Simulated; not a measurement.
The system is FeGe2.

```xyz
6
Lattice="-2.9596 2.9596 2.4514 2.9596 -2.9596 2.4514 2.9596 2.9596 -2.4514" Properties=species:S:1:pos:R:3 pbc="T T T"
Ge   -0.9168    2.0427    2.4514
Ge    2.0427    0.9168    2.4514
Ge    0.9168    2.0427    0.0000
Ge    3.8764    0.9168    0.0000
Fe    0.0000    0.0000    1.2257
Fe    0.0000    0.0000    3.6771
```

The cell is a database's computed one.

- Program: an electronic-structure code
- Task: relaxation of cell and atoms
- Functional: RPBE
- Potentials or basis: built-in PAW
- Cutoff: 420 eV (not typed: the program's choice for these potentials)
- k mesh: 5 × 5 × 5
- Occupations: fermi-dirac, width 0.05 eV
- Spin: collinear spin, ferromagnetic start
- Starting moments: [0.0, 0.0, 0.0, 0.0, 3.0, 3.0] μB

At the start: volume 14.31 Å³/atom.

**Question.** Where does the relaxation end?

**Answer.** It ends after 5 steps and the volume is 14.85 Å³/atom (+3.7 %); space group I4/mcm (No. 140, to 0.05 Å); moment 2.81 μB per cell.

Step by step:
```tsv
step	energy change (eV)	largest force (eV/Å)	volume (Å³)
1	0.0000	0.1442	85.89
2	-0.0404	0.0627	88.37
3	-0.0432	0.0006	89.16
4	-0.0432	0.0012	89.10
5	-0.0444	0.0012	89.10
```

Final structure:
```
Ge Fe
1.0
    -2.99195    2.99195    2.48844
     2.99195   -2.99195    2.48844
     2.99195    2.99195   -2.48844
Ge Fe
4 2
Direct
  0.84379 0.34379 0.18758
  0.65621 0.84379 0.50000
  0.34379 0.15621 0.50000
  0.15621 0.65621 0.81242
  0.25000 0.25000 0.00000
  0.75000 0.75000 0.00000
```

Caveat: the plane-wave basis is chosen anew once the cell has moved, so the energies of steps on either side of that aren't comparable; the PAW data sets come from PBE, with cores solved anew for the run's functional, which leaves a small shift of forces and pressure.

Cost: the RPBE cell relaxation behind this (6 atoms in its input) took 61 s (wall time) on 2 threads of Intel Xeon at 2.7 GHz, with a peak memory of 0.55 GiB. The command was `dft run input.yaml --threads 2 --pin off --max-ram 5632MiB --backend cpu --events-out ev --progress --plain --runs-dir out`. The host was shared with other jobs. The program was a development build.
